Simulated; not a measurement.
**ZnPS3: ideal shear of a crystal plane**

These are results of an electronic-structure code, DFT PBE+D3(BJ), scalar-relativistic, plane waves, PAW, not measurements. The runs took a 420 eV cutoff, a Γ-centred 5×5×2 mesh and Gaussian smearing (0.05 eV). No spin polarisation. Energies are free energies at this smearing, counted from the undisturbed cell; pressure is positive in compression.

The undisturbed cell (relaxed at this level; it needn't be the usual structure):

```
Zn P S
1.0
    -2.96310    5.13318   -0.00024
    -5.92621    0.00000   -0.00048
     2.01206    0.00000   12.75583
Zn P S
4 4 12
Direct
  0.66513 0.66743 0.75000
  0.66513 0.16743 0.25000
  0.33487 0.33257 0.75000
  0.33487 0.83257 0.25000
  0.00000 0.47112 0.16364
  0.00000 0.97112 0.66364
  0.00000 0.02888 0.83636
  0.00000 0.52888 0.33636
  0.33318 0.45713 0.12372
  0.33318 0.95713 0.62372
  0.33318 0.70968 0.87628
  0.33318 0.20968 0.37628
  0.00000 0.37593 0.87549
  0.00000 0.87593 0.37549
  0.00000 0.12407 0.12451
  0.00000 0.62407 0.62451
  0.66682 0.04287 0.87628
  0.66682 0.54287 0.37628
  0.66682 0.79032 0.12372
  0.66682 0.29032 0.62372
```

The cut lies on the cell's a–b face, a (0 0 1) plane (indices in the standard cell, whose axes needn't be the Cartesian ones shown) of area 30.42 Å², between layers 3.16 Å apart. Vector c is tilted by f times 0·a + 1·b (length 5.926 Å) with the atoms' Cartesian places fixed: one unrelaxed fault a cell. The traction is dγ/du, the slope of γ against the slip u in Å.

```csv
f,γ (mJ/m²),traction (GPa)
0.0000,0,0.0
0.1000,31,1.1
0.2000,123,1.8
0.3000,204,0.7
0.4000,188,-1.2
0.5000,94,-1.7
0.6000,20,-0.7
0.7000,7,0.2
0.8000,21,0.1
0.9000,14,-0.3
```

Q: Read off the first barrier and the stress needed to climb it, and compare with Frenkel's sinusoid.

A: The traction changes sign between f = 0.300 and 0.400, so by linear interpolation the first maximum lies at f = 0.337, a slip of 2.00 Å, with γ ≈ 211 mJ/m², which stands in for the unstable fault energy γ_us, and the steepest sampled slope before it is 1.8 GPa. A sinusoid γ = γ_us sin²(πu/λ) with its maximum there has λ = 4.00 Å and a largest slope πγ_us/λ = 1.7 GPa (1 mJ/m² per Å = 0.01 GPa).

Q: Is there a metastable fault on this line?

A: The samples dip to a local minimum of 7 mJ/m² at f = 0.700. If it survives relaxation and slip across the line, it is a planar fault that lets a dislocation split into partials, more widely the lower its energy (an antiphase boundary, where the slip puts unlike atoms in each other's places). Between this point and the perfect stacking at f = 1 the samples rise only to 21 mJ/m², so slip in the opposite sense meets a far lower barrier than the first maximum.

The cut is rigid; relaxing the faces lowers these energies and usually the stresses.

Cost: 10 runs of about 4.7 core-minutes in all, on Intel Xeon Platinum 8581C (Emerald Rapids) (shared hosts).